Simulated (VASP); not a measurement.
CsBr under changes of volume

One of the cells (50.051 Å³/atom); the others are scaled copies at fixed shape and fractional positions:

```xyz
2
Lattice="0.0000 3.6853 3.6853 3.6853 0.0000 3.6853 3.6853 3.6853 0.0000" Properties=species:S:1:pos:R:3 pbc="T T T"
Cs    0.0000    0.0000    0.0000
Br    3.6853    3.6853    3.6853
```

The cell comes from a database or a generator and needn't be the stable form of this composition.

```yaml
Program: VASP 6.6.1
Functional: PBE
Potentials_or_basis: VASP PAW PBE potentials, release 64 (Cs_sv, Br)
Cutoff: 520 eV
k_mesh: 6 × 6 × 6
Occupations: fermi-dirac, width 0.05 eV
Spin: no spin polarisation
```

| volume (Å³/atom) | energy over the lowest point (meV/atom) | pressure (GPa) | gap on the mesh (eV) |
| --- | --- | --- | --- |
| 46.125 | 15.33 | 1.2 | 4.49 |
| 47.107 | 8.91 | 0.9 | 4.43 |
| 48.088 | ? | ? | ? |
| 50.051 | 0.09 | 0.1 | 4.28 |
| 51.032 | 0.00 | -0.1 | 4.23 |
| 52.014 | 1.07 | -0.3 | 4.19 |

Question: What does the run at 48.088 Å³/atom give?

Answer: Energy over the lowest point 4.37 meV/atom; pressure 0.6 GPa; gap on the mesh 4.38 eV.

Worked out: A Birch-Murnaghan fit of order 3 (a polynomial in V^(-2/3)) to the other rows has its minimum at 50.61 Å³/atom with B0 = V·E''(V) = 10.3 GPa and B' = 5.2. It gives 4.37 meV/atom at 48.088 Å³/atom, against the run's 4.37, and -dE/dV = 0.6 GPa, against 0.6. A straight line through the other rows of the gap, of slope -2.5 eV per unit of ln V (its deformation potential), gives 4.38 eV, against the run's 4.38.

Energies are extrapolated to zero smearing.

Caveats: spin-orbit coupling is left out, which moves the levels of the heavy elements.

Cost: 6 timed runs behind this (PBE equation of state; inputs of 2 atoms) needed 19 to 32 s of wall time each (median 30 s), on one MPI rank of Intel Xeon Platinum 8559C (Emerald Rapids). Launch command: `mpirun -np 1 vasp_std > vasp.out`. The hosts were shared with other jobs.
